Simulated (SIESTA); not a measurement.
The system is ThH2.

```
Th H
1.0
    -2.05000    2.05000    2.51500
     2.05000   -2.05000    2.51500
     2.05000    2.05000   -2.51500
Th H
1 2
Direct
  0.00000 0.00000 0.00000
  0.25000 0.75000 0.50000
  0.75000 0.25000 0.50000
```

| Item | Value |
| --- | --- |
| Program | SIESTA 5.4.2 |
| Task | single point |
| Functional | PBE |
| Potentials or basis | PseudoDojo 0.4 standard NC with own actinide files (PBE files) |
| Basis | DZP (energy shift 0.002 Ry; radii capped at 9.5 bohr) |
| Grid cutoff | 800 Ry |
| Energy shift | 0.002 Ry |
| k mesh | 9 × 9 × 9 |
| Occupations | fermi-dirac, width 0.05 eV |
| Spin | no spin polarisation |

On this cell: pressure 2.4 GPa; largest force under 0.003 eV/Å; band gap on the k mesh none (metal or under the smearing width).

The same run follows on a disturbed copy (atoms moved at random, drawn with an rms of 0.05 Å):

```
Th H
1.0
    -2.05000    2.05000    2.51500
     2.05000   -2.05000    2.51500
     2.05000    2.05000   -2.51500
Th H
1 2
Direct
  0.99535 0.99818 0.99911
  0.24959 0.75115 0.50348
  0.74608 0.25644 0.49273
```

Question: What does the disturbed cell give?

Answer: The energy (extrapolated to zero smearing) moves by +1.7 meV/atom; pressure 2.3 GPa; largest force 0.192 eV/Å; band gap on the k mesh none (metal or under the smearing width).

Forces on the atoms (eV/Å):
```
Th   0.033 -0.047  0.175
H   -0.025 -0.050 -0.008
H   -0.009  0.101 -0.163
```

Stress tensor (GPa, compression positive):
```
 2.60  0.00 -0.07
 0.00  1.61  0.61
-0.07  0.61  2.83
```

Caveats: semicore shells carry a single zeta, which can move pressures by several GPa and volumes by a few percent; the valence orbitals were made in a potential fitted to the semicore shell under them, which widens gaps by tenths of an eV or more; spin-orbit coupling is left out, which moves the levels of the heavy elements; the basis of atomic orbitals isn't converged, which shifts pressures, moduli and gaps.

Of two timed runs behind this (PBE single point; inputs of 3 atoms), the shorter needed 64 s of wall time and the longer 68 s, on one thread of Arm Neoverse V2. Launch command: `siesta ThH2.fdf > ThH2.out 2>&1`. The hosts were shared with other jobs.
